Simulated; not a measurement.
TiClO:

```
CELL_PARAMETERS angstrom
3.38000 0.00000 0.00000
0.00000 3.79000 0.00000
0.00000 0.00000 8.03000
ATOMIC_POSITIONS crystal
Ti 0.50000 0.00000 0.87800
Ti 0.00000 0.50000 0.12200
Cl 0.00000 0.00000 0.68000
Cl 0.50000 0.50000 0.32000
O 0.00000 0.00000 0.06500
O 0.50000 0.50000 0.93500
```

```yaml
Program: an electronic-structure code
Task: relaxation of cell and atoms
Functional: PBEsol
Dispersion: D3(BJ)
Potentials_or_basis: built-in PAW
Cutoff: "420 eV (not typed: the program's choice for these potentials)"
k_mesh: 8 × 7 × 4
Occupations: fermi-dirac, width 0.05 eV
Spin: no spin polarisation
```

At the start: volume 17.14 Å³/atom.

**Question.** Where does the relaxation end?

**Answer.** It ends after 13 steps and the volume is 14.99 Å³/atom (-12.6 %); space group Pmmn (No. 59, to 0.05 Å).

The path:
| step | energy change (eV) | largest force (eV/Å) | volume (Å³) |
| --- | --- | --- | --- |
| 1 | 0.0000 | 1.8310 | 102.87 |
| 2 | -0.4031 | 0.5519 | 97.22 |
| 3 | -0.5231 | 0.3160 | 92.84 |
| 4 | -0.5766 | 0.2636 | 92.06 |
| 5 | -0.7203 | 0.6902 | 90.50 |
| 6 | -0.7825 | 0.3547 | 90.31 |
| 7 | -0.7951 | 0.1019 | 90.53 |
| 8 | -0.7951 | 0.0961 | 90.55 |
| 9 | -0.7962 | 0.0009 | 90.32 |
| 10 | -0.7961 | 0.0005 | 90.42 |
| 11 | -0.7892 | 0.0010 | 90.42 |
| 12 | -0.7905 | 0.0053 | 89.91 |
| 13 | -0.7896 | 0.0053 | 89.91 |

Final structure:
```yaml
crystal:
  lattice:
    - [3.18199, 0.00000, 0.00000]
    - [0.00000, 3.93708, 0.00000]
    - [0.00000, 0.00000, 7.17694]
  atoms:
    - { symbol: Ti, position: [0.50000, 0.00000, 0.90317] }
    - { symbol: Ti, position: [0.00000, 0.50000, 0.09683] }
    - { symbol: Cl, position: [0.00000, 0.00000, 0.65754] }
    - { symbol: Cl, position: [0.50000, 0.50000, 0.34246] }
    - { symbol: O, position: [0.00000, 0.00000, 0.08754] }
    - { symbol: O, position: [0.50000, 0.50000, 0.91246] }
```

Caveat: the plane-wave basis is chosen anew once the cell has moved, so the energies of steps on either side of that aren't comparable; the volume moved by -13 % from the deposited cell, more than functionals usually miss; the PAW data sets come from PBE, with cores solved anew for the run's functional, which leaves a small shift of forces and pressure.

The PBEsol+D3(BJ) cell relaxation behind this (6 atoms in its input) took 2.1 min on 2 threads of Intel Xeon at 2.5 GHz (Skylake/Cascade Lake), with a peak memory of 0.52 GiB. Command: `dft run input.yaml --threads 2 --pin off --max-ram 5632MiB --backend cpu --events-out ev --progress --plain --runs-dir out`. The host was shared, and the program was a development build.
